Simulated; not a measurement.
Runs of the program on BW2. It takes space group I4/mcm (No. 140, tetragonal). The conventional cell has a = 5.568 Å, b = 5.568 Å, c = 4.744 Å, α = 90.00°, β = 90.00°, γ = 90.00°. W (site symmetry m2m) is surrounded by 4 B at 2.38 Å and 3 W at 2.66 to 2.69 Å. B (site symmetry 422) has 2 B at 2.37 Å and 8 W at 2.38 Å as nearest neighbours.

```tsv
level	cutoff (eV)	gap on the mesh (eV)	pressure (GPa)	largest force (eV/Å)
r2SCAN	500	none	(c)	0.14
RPBE	420	none	8.8	0.16
PBEsol	420	none	-3.4	0.16
revPBE	420	none	(a)	0.16
BLYP	420	none	15.4	0.09
LDA	420	none	(b)	0.12
```

Alike in all rows: task band structure; potentials or basis built-in PAW; no spin polarisation; cell as given; k mesh 5 × 5 × 5; smearing fermi-dirac 0.05 eV.

Problem. Estimate the missing entries.

Solution. (a) 7.7; (b) -9.2; (c) 0.2.

Caveats: spin-orbit coupling is left out, which moves the levels of the heavy elements; the PAW data sets come from PBE, with cores solved anew for the run's functional, which leaves a small shift of forces and pressure.

A k mesh can miss the band edges, and the runs leave out spin-orbit coupling on W.

A gap of «none» marks a metal or a gap under the smearing width.

Runs at the PBE level aren't shown here.

Wall time of the runs with 6 atoms in the input: PBEsol band structure, 12 s; RPBE band structure, 12 s; BLYP band structure, 12 s; LDA band structure, 19 s; revPBE band structure, 19 s; r2SCAN band structure, 25 s. They ran on 2 threads of Arm Neoverse N1. This isn't a like-for-like benchmark. The hosts were shared, and the program was a development build.
